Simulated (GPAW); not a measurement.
TePb:

```xyz
2
Lattice="0.0000 3.2310 3.2310 3.2310 0.0000 3.2310 3.2310 3.2310 0.0000" Properties=species:S:1:pos:R:3 pbc="T T T"
Pb    0.0000    0.0000    0.0000
Te    3.2310    3.2310    3.2310
```

* Program: GPAW 26.7.0
* Task: relaxation of cell and atoms
* Functional: RPBE
* Dispersion: D3(BJ)
* Potentials or basis: the program's PAW data sets (release 1.2.1) made for this functional
* Cutoff: 600 eV
* Basis: pw
* k mesh: 7 × 7 × 7
* Occupations: fermi-dirac, width 0.05 eV
* Spin: no spin polarisation

At the start: pressure -10.7 GPa; volume 33.73 Å³/atom.

**Question.** Where does the relaxation end?

**Answer.** Over 6 steps the energy falls by 290.3 meV/atom and the volume is 26.75 Å³/atom (-20.7 %); space group Fm-3m (No. 225, to 0.05 Å).

The path:
```tsv
step	energy change (eV)	largest force (eV/Å)	pressure (GPa)	volume (Å³)
1	0.0000	0.0000	-10.71	67.46
2	-0.2016	0.0000	-9.51	64.28
3	-0.4855	0.0000	7.76	49.27
4	-0.5754	0.0000	-1.50	54.58
5	-0.5805	0.0000	-0.15	53.60
6	-0.5806	0.0000	0.00	53.49
```

Final structure:
```
Pb Te
1.0
     0.00000    2.99060    2.99060
     2.99060    0.00000    2.99060
     2.99060    2.99060    0.00000
Pb Te
1 1
Direct
  0.00000 0.00000 0.00000
  0.50000 0.50000 0.50000
```

Caveat: the real-space grid changes only in steps as the cell moves; the volume moved by over 15 % at a fixed basis, so the end points are rough.

The RPBE+D3(BJ) cell relaxation behind this (2 atoms in its input) took 72 s of wall time on one thread of Arm Neoverse V2. The host was shared, so the time is rough.
